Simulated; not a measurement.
TiAu:

```
Au Ti
1.0
     2.98648    0.00000    0.00000
    -1.49324    2.58636    0.00000
     0.00000    0.00000    4.55402
Au Ti
1 1
Direct
  0.33333 0.66667 0.50000
  0.00000 0.00000 0.00000
```

Measurements of this composition are mostly on another form, of space group No. 51.

```yaml
Program: an electronic-structure code
Task: relaxation of cell and atoms
Functional: PBEsol
Potentials_or_basis: built-in PAW
Cutoff: "420 eV (not typed: the program's choice for these potentials)"
k_mesh: 10 × 10 × 6
Occupations: fermi-dirac, width 0.05 eV
Spin: no spin polarisation
```

At the start: volume 17.59 Å³/atom.

Problem. How do energy, volume and symmetry change on relaxing?

Solution. It ends after 6 steps and the volume is 16.52 Å³/atom (-6.1 %); space group P-6m2 (No. 187, to 0.05 Å).

Step by step:
| step | energy change (eV) | largest force (eV/Å) | volume (Å³) |
| --- | --- | --- | --- |
| 1 | 0.0000 | 0.0000 | 35.18 |
| 2 | -0.0478 | 0.0000 | 33.44 |
| 3 | -0.0501 | 0.0000 | 33.06 |
| 4 | -0.0508 | 0.0000 | 33.02 |
| 5 | -0.0513 | 0.0000 | 33.04 |
| 6 | -0.0509 | 0.0000 | 33.04 |

Final structure:
```
Au Ti
1.0
     2.88860    0.00000    0.00000
    -1.44430    2.50160    0.00000
     0.00000    0.00000    4.57216
Au Ti
1 1
Cartesian
  0.0000 1.6677 2.2861
  0.0000 0.0000 0.0000
```

Caveat: the plane-wave basis is chosen anew once the cell has moved, so the energies of steps on either side of that aren't comparable; the PAW data sets come from PBE, with cores solved anew for the run's functional, which leaves a small shift of forces and pressure.

The PBEsol cell relaxation behind this (2 atoms in its input) took 18 s (wall time) on 2 threads of AMD EPYC 7R43 (Zen 3), with a peak memory of 0.43 GiB. The command was `dft run input.yaml --threads 2 --pin off --max-ram 5632MiB --backend cpu --events-out ev --progress --plain --runs-dir out`. The host was shared, so the time is rough. The program was a development build.
